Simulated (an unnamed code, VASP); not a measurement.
This is a calculation of TaC for the unnamed code.

File input.yaml:

```yaml
crystal:
  lattice:
    - [0.0, 2.2377222834, 2.2377222834]
    - [2.2377222834, 0.0, 2.2377222834]
    - [2.2377222834, 2.2377222834, 0.0]
  atoms:
    - { symbol: Ta, position: [0.0, 0.0, 0.0] }
    - { symbol: C, position: [0.5, 0.5, 0.5] }
hamiltonian:
  xc: pbe
  pseudopotentials: { kind: paw }
kpoints:
  mp_grid: { grid: [10, 10, 10] }
scf:
  occupations: { method: fermi_dirac, width: 0.05 }
output:
  forces: true
  stress: true
  eigenvalues: true
```

Potentials or basis: unnamed-code PAW.

The run is started by

```console
$ dft run input.yaml --threads 1 --pin off --max-ram 3584MiB --backend cpu --events-out ev --progress --plain --runs-dir out
```

Question: Set up the same calculation for VASP 6.6.1. Potentials there: VASP PAW PBE potentials, release 64 (Ta_pv, C).

Answer: As run (the cutoff follows the program's own potentials):

File INCAR:

```
SYSTEM = TaC
PREC = Accurate
ENCUT = 520
EDIFF = 1E-7
ISMEAR = -1
SIGMA = 0.05
LREAL = .FALSE.
LASPH = .TRUE.
NELM = 80
ALGO = Normal
ISIF = 2
LWAVE = .FALSE.
LCHARG = .FALSE.
GGA = PE
NBANDS = 14
```

File KPOINTS:

```
regular mesh
0
G
  10 10 10
  0 0 0
```

File POSCAR:

```
TaC
1.0
    0.0000000000      2.2377222834      2.2377222834
    2.2377222834      0.0000000000      2.2377222834
    2.2377222834      2.2377222834      0.0000000000
Ta C
1 1
Direct
    0.0000000000      0.0000000000      0.0000000000
    0.5000000000      0.5000000000      0.5000000000
```

Potentials or basis: VASP PAW PBE potentials, release 64 (Ta_pv, C).

The run is started by

```console
$ cat potpaw_PBE.64/Ta_pv/POTCAR potpaw_PBE.64/C/POTCAR > POTCAR
$ mpirun -np 1 vasp_std > vasp.out
```

Both were run:

|  | VASP | unnamed code | unnamed code less VASP |
| --- | --- | --- | --- |
| gap on the k mesh at the Fermi level (eV) | none | none | - |
| pressure (GPa) | 0.6 | -0.1 | -0.66 |

A gap of «none» marks a metal or a gap that the smearing closes. The two sets of potentials don't hold the same shells in valence.

Spin-orbit coupling is left out, which matters for the levels of Ta.

Run times:

|  | unnamed code | VASP |
| --- | --- | --- |
| wall time | 1 s | not given |
| run on | 1 thread | 1 core |
| processor | Intel Xeon at 2.3 GHz | Intel Xeon Platinum 8488C (Sapphire Rapids) |
| launch command | `dft run input.yaml --threads 1 --pin off --max-ram 3584MiB --backend cpu --events-out ev --progress --plain --runs-dir out` | `mpirun -np 1 vasp_std > vasp.out` |

Each run was timed once on a shared host, so it is rough. A run may also have computed things that aren't shown. The unnamed code was a development build. These times show the scale of the cost.
